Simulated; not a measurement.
Task: a calculation of the elastic constants of TlCl, space group Fm-3m, with the program, Python API. Give the script and its output. Level of theory: PBEsol, PAW, cutoff 510 eV, 6×6×6 k-points, fixed occupations.

```
CELL_PARAMETERS angstrom
0.00000 3.21955 3.21955
3.21955 0.00000 3.21955
3.21955 3.21955 0.00000
ATOMIC_POSITIONS crystal
Tl 0.00000 0.00000 0.00000
Cl 0.50000 0.50000 0.50000
```

Script `elastic_tlcl.py`:
```python
"""Elastic constants of TlCl."""

import dft
import numpy as np

lattice = dft.Lattice.of(
    (0.0, 3.219551, 3.219551),
    (3.219551, 0.0, 3.219551),
    (3.219551, 3.219551, 0.0),
)
sites = [
    ("Tl", (0.0, 0.0, 0.0)),
    ("Cl", (0.5, 0.5, 0.5)),
]
crystal = dft.Crystal(lattice=lattice)
for symbol, position in sites:
    crystal = crystal.atom(symbol, position)

setup = (
    crystal.calculation()
    .functional("PBEsol")
    .basis(510)
    .occupations(dft.OccupationsMethod.FIXED)
    .kpoints(6, 6, 6)
)
out = setup.elastic(dft.ElasticMode.CLAMPED_ION).run(threads=1, pin="off")
elastic = out.elastic

print(np.array2string(np.round(elastic.c_gpa, 1) + 0.0, suppress_small=True))
print("Voigt stress of the unstrained cell (GPa, tension positive):", np.round(elastic.sigma0_gpa, 3) + 0.0)
print("smallest eigenvalue of C:", round(elastic.stability.min_eigenvalue_gpa, 1), "GPa; stable:", elastic.stability.stable)
# averaged moduli need a positive definite tensor
if elastic.stability.min_eigenvalue_gpa > 0:
    m = elastic.moduli
    print(f"K = {m.k_hill_gpa:.1f}, G = {m.g_hill_gpa:.1f}, E = {m.youngs_gpa:.1f} GPa, Poisson ratio {m.poisson:.3f}, K/G = {m.k_hill_gpa / m.g_hill_gpa:.2f}")
```

Running `python elastic_tlcl.py` prints:
```text
[[37.6  8.1  8.1  0.   0.   0. ]
 [ 8.1 37.6  8.1  0.   0.   0. ]
 [ 8.1  8.1 37.6  0.   0.   0. ]
 [ 0.   0.   0.   4.3  0.   0. ]
 [ 0.   0.   0.   0.   4.3  0. ]
 [ 0.   0.   0.   0.   0.   4.3]]
Voigt stress of the unstrained cell (GPa, tension positive): [1.016 1.016 1.016 0.    0.    0.   ]
smallest eigenvalue of C: 4.3 GPa; stable: True
K = 17.9, G = 7.2, E = 19.0 GPa, Poisson ratio 0.323, K/G = 2.49
```

Caveats:
- A positive definite tensor excludes instabilities under uniform strain alone; phonons elsewhere in the zone can still be imaginary.
- Spin-orbit coupling, which matters for elements this heavy, is left out.
- This cell is a computed structure, which may not be the phase found in nature.
- The constants belong to the cell that was strained; where it wasn't relaxed first it may be under stress.
- Finished in 20 s on 1 thread of Arm Neoverse V1 (shared host), peak memory 0.44 GiB.

(A comment or docstring line of the script was reworded after the run, the code is as it ran; lines on the test bed's own set-up are left out of the output.)
